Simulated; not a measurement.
Runs of the program on CuO (Tenorite). The structure is monoclinic, space group C2/c (No. 15). Conventional cell: a = 4.684 Å, b = 3.423 Å, c = 5.129 Å, α = 90.00°, β = 99.54°, γ = 90.00°. Cu (site symmetry -1) has 4 O at 1.95 to 1.96 Å as nearest neighbours. O (site symmetry 2) has 4 Cu at 1.95 to 1.96 Å as nearest neighbours.

```csv
share of exact exchange,gap on the mesh (eV),pressure (GPa),largest force (eV/Å)
0.4,none,-3.2,0.27
0.3,none,-1.1,0.28
0.1,none,3.3,0.27
0.05,none,(b),(c)
0.15,none,2.2,0.27
0.25,none,0.0,0.28
0.5,none,-5.2,0.25
0.2,none,(a),0.28
```

Alike in all rows: task single point; level HSE06 form with a typed share of exact exchange; potentials or basis built-in PAW; no spin polarisation; cell as given; k mesh 5 × 5 × 3; cutoff (eV) 420; smearing fermi-dirac 0.05 eV; the mesh is coarse, so values aren't converged.

Q: Fill in the values left out.

A: (a) 1.1; (b) 4.5; (c) 0.26.

Caveats: all runs use coarse meshes; the run has no spin polarisation; the PAW data sets come from PBE, with cores solved anew for the run's functional, which leaves a small shift of forces and pressure; the thresholds are loose for stress.

A gap of «none» marks a metal or a gap under the smearing width.

Time and hardware: 8 timed runs behind this (inputs of 4 atoms) took 23 to 57 s of wall time each (median 33 s), on 2 threads of Intel Xeon at 2.7 GHz. Launch command: `dft run input.yaml --threads 2 --pin off --max-ram 5632MiB --backend cpu --events-out ev --progress --plain --runs-dir out`. The hosts were shared, and the program was a development build.
